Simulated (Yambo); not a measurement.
# CaS (Oldhamite) in Yambo: convergence with bands in self energy

CaS (Oldhamite):

```
Ca S
1.0
     0.00000    2.84300    2.84300
     2.84300    0.00000    2.84300
     2.84300    2.84300    0.00000
Ca S
1 1
Direct
  0.00000 0.00000 0.00000
  0.50000 0.50000 0.50000
```

| Quantity | Value |
| --- | --- |
| Program | Yambo 5.3.0 |
| Task | G0W0 quasiparticle levels |
| Functional | LDA |
| Potentials or basis | PseudoDojo 0.4.1 SR LDA standard |
| Cutoff | 980 eV |
| Density cutoff | 3918 eV |
| k mesh | 6 × 6 × 6 |
| Occupations | fixed |
| Spin | no spin polarisation |
| k mesh of the self-consistent run | 8 × 8 × 8 |
| Form of the LDA | PW92 |
| Random integration of the Coulomb term | yes |
| Direction of the field or of q to 0 | x + y + z |
| Broadening | 0.1 eV |
| States corrected | Γ and the k points of the band edges |
| Frequency dependence of W | plasmon pole |
| Terminator of the band sum in the self-energy | none |
| Quasiparticle equation | linearised (Newton) |
| Imaginary frequency of the plasmon-pole fit | 27.2114 eV |
| Bands in the response | 158 |
| Bands in the self-energy | 28 |
| Cutoff of the response matrix | 8 Ry |
| Cutoff of exchange and Vxc | 72 Ry |
| Bands corrected (first, last) | [7, 10] |

These are the settings of the first run; the series varies bands in self energy, with any setting tied to it.

```tsv
bands in self energy	quasiparticle gap at the points computed (eV)
28	4.066
48	4.161
158	4.215
```

Not settled before the last step: the quasiparticle gap at the points computed (to 0.05 eV). The tightest run that finished is the yardstick and may itself not be fully converged.

Caveat, for the tightest run too: this version prints the column dSc/dw multiplied by 27.2.

Run times: 3 timed runs behind this (inputs of 2 atoms) needed 64 s to 5.4 min of wall time each, on one thread of Intel Xeon Platinum 8259CL (Skylake/Cascade Lake). The hosts were shared with other jobs, which can slow a run. The ground-state runs before Yambo's aren't counted.
